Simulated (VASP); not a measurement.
Al2Ru: single point with PBE

Crystal: Al2Ru.

```
Al Ru
1.0
    -1.56042    1.56042    4.22181
     1.56042   -1.56042    4.22181
     1.56042    1.56042   -4.22181
Al Ru
2 1
Cartesian
  0.0000 0.0000 5.5660
  0.0000 0.0000 2.8776
  0.0000 0.0000 0.0000
```

The cell comes from a database or a generator and needn't be the stable form of this composition.

The cell isn't the ideal one: density ratio: 9 ecutrho/ecut.

```
Program                : VASP 6.6.1
Task                   : single point
Functional             : PBE
Potentials or basis    : VASP PAW PBE potentials, release 64 (Al, Ru_pv)
Cutoff                 : 520 eV
k mesh                 : 18 × 18 × 18
Occupations            : gaussian, width 0.1 eV
Spin                   : no spin polarisation
Dipole correction      : no
Further INCAR settings : ALGO = Fast; EDIFF = 1e-06; NBANDS = 17
```

```yaml
Pressure: 3.9 GPa
Largest_force: 0.055 eV/Å
Band_gap_on_the_k_mesh: none (metal or under the smearing width)
```

Forces on the atoms (eV/Å):
```
Al   0.000  0.000  0.055
Al   0.000  0.000 -0.055
Ru   0.000  0.000  0.000
```

Stress tensor (GPa, compression positive):
```
4.24 0.00 0.00
0.00 4.24 0.00
0.00 0.00 3.32
```

Levels at points of the mesh, in eV from the Fermi level:
| k point | band 8 | band 9 | band 10 | band 11 | band 12 | band 13 |
| --- | --- | --- | --- | --- | --- | --- |
| (0.00, 0.00, 0.00) | -2.01 | -1.99 | -0.98 | 2.39 | 4.66 | 6.13 |
| (0.50, 0.00, 0.00) | -2.76 | -2.57 | -1.44 | 0.58 | 3.04 | 5.10 |
| (0.50, 0.50, 0.00) | -3.09 | -1.30 | -0.34 | 0.28 | 1.83 | 1.98 |
| (0.50, 0.50, 0.50) | -1.57 | -1.57 | -0.96 | 3.14 | 3.14 | 6.28 |

It took 3.2 min on 1 thread of Intel(R) Xeon(R) 6975P-C (Granite Rapids) (shared host), peak memory 0.46 GiB.
